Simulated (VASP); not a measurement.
Here is a VASP 6.6.1 calculation.

The input INCAR:

```
SYSTEM = SiO2
PREC = Accurate ; ENCUT = 600
EDIFF = 1E-6 ; ISMEAR = 0
SIGMA = 0.03 ; LREAL = .False.
LASPH = .True. ; NELM = 80
ALGO = Normal ; ISIF = 3
LWAVE = .False. ; LCHARG = .False.
GGA = PS ; IBRION = 2
NSW = 90 ; EDIFFG = -0.01
KPAR = 4
```

Contents of KPOINTS:

```
Automatic mesh
0
Gamma
  6 6 5
  0 0 0
```

POSCAR

```
SiO2
1.0
    4.9158000000      0.0000000000      0.0000000000
   -2.4579000000      4.2572076799      0.0000000000
    0.0000000000      0.0000000000      5.4091000000
Si O
3 6
Direct
    0.5303000000      0.0000000000      0.3333333333
    0.0000000000      0.5303000000      0.6666666667
    0.4697000000      0.4697000000      0.0000000000
    0.1462000000      0.4142000000      0.8810000000
    0.5858000000      0.7320000000      0.2143333333
    0.2680000000      0.8538000000      0.5476666667
    0.4142000000      0.1462000000      0.1190000000
    0.7320000000      0.5858000000      0.7856666667
    0.8538000000      0.2680000000      0.4523333333
```

Potentials or basis: VASP PAW PBE potentials, release 64 (Si, O).

Run with:

```bash
$ cat potpaw_PBE.64/Si/POTCAR potpaw_PBE.64/O/POTCAR > POTCAR
$ mpirun -np 4 vasp_std > vasp.out
```

(1) What does it give for the band gap on the k mesh?

(2) Predict the relaxed volume.

(3) Estimate the space group after relaxing (to 0.05 Å).

Results:

(1) 5.71 eV, indirect (least direct gap 6.02 eV).

(2) 12.83 Å³/atom.

(3) P3_121 (No. 152).

Caveat: the PAW data sets were made with another functional, which shifts forces and pressure a little; an odd mesh through Γ misses points on the zone boundary, where band edges often lie.

Run time: the PBEsol cell relaxation behind this (9 atoms in its input) took 73 s of wall time on 4 MPI ranks of Intel Xeon Platinum 8488C (Sapphire Rapids). The host was shared, so the time is rough.
